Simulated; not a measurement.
## CdAu: course of a relaxation

These are results of an electronic-structure code, DFT PBEsol, scalar-relativistic, plane waves, PAW, not measurements. (420 eV cutoff, 12×12×12 k-mesh, Gaussian smearing of 0.10 eV, no spin polarisation)

What was changed: relaxed at -2 GPa.

Spin–orbit coupling is left out, which can shift energies with elements as heavy as these.

Command:

```bash
dft run input.yaml --threads 1 --pin off --max-ram 2560MiB --backend cpu --events-out ev --progress --plain --runs-dir out
```

Input:

```yaml
crystal:
  lattice:
    - [3.3388877837, 0.0, 0.0]
    - [0.0, 3.3388877837, 0.0]
    - [0.0, 0.0, 3.3388877837]
  atoms:
    - { symbol: Cd, position: [0.5, 0.5, 0.5] }
    - { symbol: Au, position: [0.0, 0.0, 0.0] }
basis:
  ecutwfc: 420
kpoints:
  mp_grid: { grid: [12, 12, 12] }
hamiltonian:
  xc: pbesol
scf:
  occupations: { method: gaussian, width: 0.1 }
output:
  forces: true
  stress: true
  eigenvalues: true
relax:
  adjacent_minimum: "off"
  f_tol: 0.008
  max_steps: 50
  cell: { stress_tol: 0.08, p_target: -2.0 }
```

F is the free energy. Steps run on the plane waves of an earlier cell, but the last one, and at times one on the way, on a freshly chosen basis, so a repeated geometry can differ a little in energy. The relaxation lowers the enthalpy F + PV at the target pressure, so F itself can rise.

Steps:

```json
{"step": "1", "F − F(1) (eV)": "0.0000", "largest force component (eV/Å)": "0.000", "V (Å³/atom)": "18.611", "P (GPa)": "-2.13"}
{"step": "2", "F − F(1) (eV)": "-0.0013", "largest force component (eV/Å)": "0.000", "V (Å³/atom)": "18.560", "P (GPa)": "-1.84"}
{"step": "3", "F − F(1) (eV)": "-0.0006", "largest force component (eV/Å)": "0.000", "V (Å³/atom)": "18.589", "P (GPa)": "-2.00"}
{"step": "4", "F − F(1) (eV)": "-0.0006", "largest force component (eV/Å)": "0.000", "V (Å³/atom)": "18.589", "P (GPa)": "-2.00"}
```

Relaxed structure:

```cif
data_structure
_symmetry_space_group_name_H-M 'P 1'
_symmetry_Int_Tables_number 1
_cell_length_a 3.3375
_cell_length_b 3.3375
_cell_length_c 3.3375
_cell_angle_alpha 90.000
_cell_angle_beta 90.000
_cell_angle_gamma 90.000
_cell_volume 37.18
loop_
_atom_site_label
_atom_site_type_symbol
_atom_site_fract_x
_atom_site_fract_y
_atom_site_fract_z
_atom_site_occupancy
Cd1 Cd 0.50000 0.50000 0.50000 1
Au1 Au 0.00000 0.00000 0.00000 1
```

Symmetry: Pm-3m, No. 221, cubic system. The conventional cell has a = 3.338 Å, b = 3.338 Å, c = 3.338 Å, α = 90.00°, β = 90.00°, γ = 90.00°. Cd (site symmetry m-3m) is surrounded by 8 Au at 2.89 Å. Around Au (site symmetry m-3m) lie 8 Cd at 2.89 Å.

The run converged. It took 15 s on 1 thread of Arm Neoverse V1, with other jobs on the host, peak memory 0.36 GiB.